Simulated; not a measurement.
# What a strained Ti4AlN3 layer does to its nuclei

Cell: an entry of the Crystallography Open Database (COD) whose atoms were relaxed with PBE, the cell held.

```yaml
crystal:
  lattice:
    - [2.99100, 0.00000, 0.00000]
    - [-1.49550, 2.59028, 0.00000]
    - [0.00000, 0.00000, 23.39600]
  atoms:
    - { symbol: Ti, position: [0.00000, 0.00000, 0.15441] }
    - { symbol: Ti, position: [0.00000, 0.00000, 0.65441] }
    - { symbol: Ti, position: [0.00000, 0.00000, 0.34559] }
    - { symbol: Ti, position: [0.00000, 0.00000, 0.84559] }
    - { symbol: Ti, position: [0.33333, 0.66667, 0.05391] }
    - { symbol: Ti, position: [0.66667, 0.33333, 0.55391] }
    - { symbol: Ti, position: [0.33333, 0.66667, 0.44609] }
    - { symbol: Ti, position: [0.66667, 0.33333, 0.94609] }
    - { symbol: Al, position: [0.33333, 0.66667, 0.25000] }
    - { symbol: Al, position: [0.66667, 0.33333, 0.75000] }
    - { symbol: N, position: [0.00000, 0.00000, 0.00000] }
    - { symbol: N, position: [0.00000, 0.00000, 0.50000] }
    - { symbol: N, position: [0.66667, 0.33333, 0.10570] }
    - { symbol: N, position: [0.33333, 0.66667, 0.60570] }
    - { symbol: N, position: [0.66667, 0.33333, 0.39430] }
    - { symbol: N, position: [0.33333, 0.66667, 0.89430] }
```

Atom numbers follow the list; atoms alike are taken as one site, whose name carries the number of the first.

Level of theory: DFT, PBE, plane waves and PAW, scalar-relativistic, 420 eV cutoff, Γ-centred 14×14×2 k-points, Fermi–Dirac smearing 0.05 eV.

The cell is stretched along z (the third Cartesian axis of the run's cell), x and y held, and the ions relax again each time.

4 of the 5 sets of like atoms are followed.

```
strain along z (%)  Ti1: V along z (10²¹ V/m²)  Al: V along z (10²¹ V/m²)  N11: V along z (10²¹ V/m²)  N13: V along z (10²¹ V/m²)
                -3                        1.30                      -4.72                       -0.54                       -0.02
                -2                        1.34                      -4.56                       -0.47                        0.03
                -1                        1.37                      -4.38                       -0.39                        0.08
                 0                        1.41                      -4.20                       -0.31                        0.14
                +1                        1.47                      -4.01                       -0.25                        0.19
                +2                        1.53                      -3.82                       -0.17                        0.24
                +3                           ?                          ?                           ?                           ?
```

Q: Estimate the row at +3 % from the others.

A: Ti1: 1.61; Al: -3.62; N11: -0.11; N13: 0.29. Worked for Ti1: a straight line through the other 6 rows has a slope of 0.045 × 10²¹ V/m² per per cent of strain and gives 1.56 at +3 %, against 1.61 from the run; over all rows the step per per cent runs from 0.031 at the compressed end to 0.079 at the stretched end, so the response isn't a straight line. Worked for Al: a straight line through the other 6 rows has a slope of 0.182 × 10²¹ V/m² per per cent of strain and gives -3.64 at +3 %, against -3.62 from the run, so the response is nearly linear here. For ²⁷Al that is 0.65 MHz of C_Q per per cent.

With no gap above 0.1 eV, as in a metal, the gradients converge slowly in k; expect changes of a tenth or more on a denser mesh.

Time and hardware: 7 timed runs behind this (inputs of 16 atoms) took 28 to 70 s of wall time each (median 33 s), on 4 threads of Intel Xeon Platinum 8259CL (Skylake/Cascade Lake). Launch command: `dft run input.yaml --threads 4 --pin off --max-ram 8192MiB --backend cpu --events-out ev --progress --plain --runs-dir out`. The hosts were shared with other jobs. The program was a development build.
